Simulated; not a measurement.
Here is a calculation.

The input input.yaml:

```yaml
crystal:
  lattice:
    - [1.5090029946, 0.8712232851, 5.337054717]
    - [-1.5090029946, 0.8712232851, 5.337054717]
    - [0.0, -1.7424465703, 5.337054717]
  atoms:
    - { symbol: Fe, position: [0.5, 0.5, 0.5], spin: 3.0 }
    - { symbol: Na, position: [0.0, 0.0, 0.0] }
    - { symbol: O, position: [0.23486116, 0.23486116, 0.23486116] }
    - { symbol: O, position: [0.76513884, 0.76513884, 0.76513884] }
hamiltonian:
  xc: pbe
  pseudopotentials: { kind: paw }
magnetization:
  spin_polarized: true
kpoints:
  mp_grid: { grid: [10, 10, 10] }
scf:
  occupations: { method: gaussian, width: 0.022 }
output:
  forces: true
  stress: true
  eigenvalues: true
```

Potentials or basis: built-in PAW.

The run is started by

```sh
$ dft run input.yaml --threads 2 --pin off --max-ram 5632MiB --backend cpu --events-out ev --progress --plain --runs-dir out
```

Q: Estimate the absolute moment.

A: 4.92 μB per cell.

Q: What does it give for the site moments?

A: Fe +3.79; Na +0.01; O +0.37 μB.

Forces on the atoms (eV/Å):
```
Fe   0.000  0.000  0.000
Na   0.000  0.000  0.000
O    0.000  0.000  0.188
O    0.000  0.000 -0.188
```

Caveat: a cell with one magnetic atom can't hold antiferromagnetic order, which such compounds often take; semilocal functionals often make such compounds metallic where correlation or magnetic order opens a gap, which also shifts bond lengths.

Timing: the PBE single point behind this (4 atoms in its input) needed 9.3 s (wall time) on 2 threads of Intel Xeon Platinum 8259CL (Skylake/Cascade Lake), with a peak memory of 0.53 GiB. The host was shared with other jobs. The program was a development build.
